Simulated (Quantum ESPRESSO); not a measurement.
Crystal: AlP.

```xyz
4
Lattice="3.8635 0.0000 0.0000 -1.9317 3.3459 0.0000 0.0000 0.0000 6.3414" Properties=species:S:1:pos:R:3 pbc="T T T"
P     1.9317    1.1153    5.5483
P     0.0000    2.2306    2.3776
Al    1.9317    1.1153    3.1712
Al    0.0000    2.2306    0.0004
```

Measurements of this composition are mostly on another form, of space group No. 216.

Base run:

* Program: Quantum ESPRESSO 7.5
* Functional: PBEsol
* Potentials or basis: GBRV 1.5 PBEsol
* Cutoff: 612 eV
* Density cutoff: 4898 eV
* k mesh: 8 × 8 × 4
* Occupations: fermi-dirac, width 0.05 eV
* Spin: no spin polarisation

Its results: band gap on the k mesh 1.82 eV, indirect (least direct gap 2.30 eV); pressure -0.3 GPa.

Q: The run is repeated on the same cell with these changes: functional from PBEsol to LDA; potentials or basis from GBRV 1.5 PBEsol to GBRV 1.5 LDA. What comes out?

A: Band gap on the k mesh 1.79 eV, indirect (least direct gap 2.24 eV); pressure -1.9 GPa.

Caveats: some levels on the path didn't converge.

Wall-clock times with 4 atoms in the input: PBEsol band structure, 59 s; LDA band structure, 59 s. They ran on 2 MPI ranks of Arm Neoverse V1. This isn't a like-for-like benchmark. The hosts were shared with other jobs, which can slow a run.
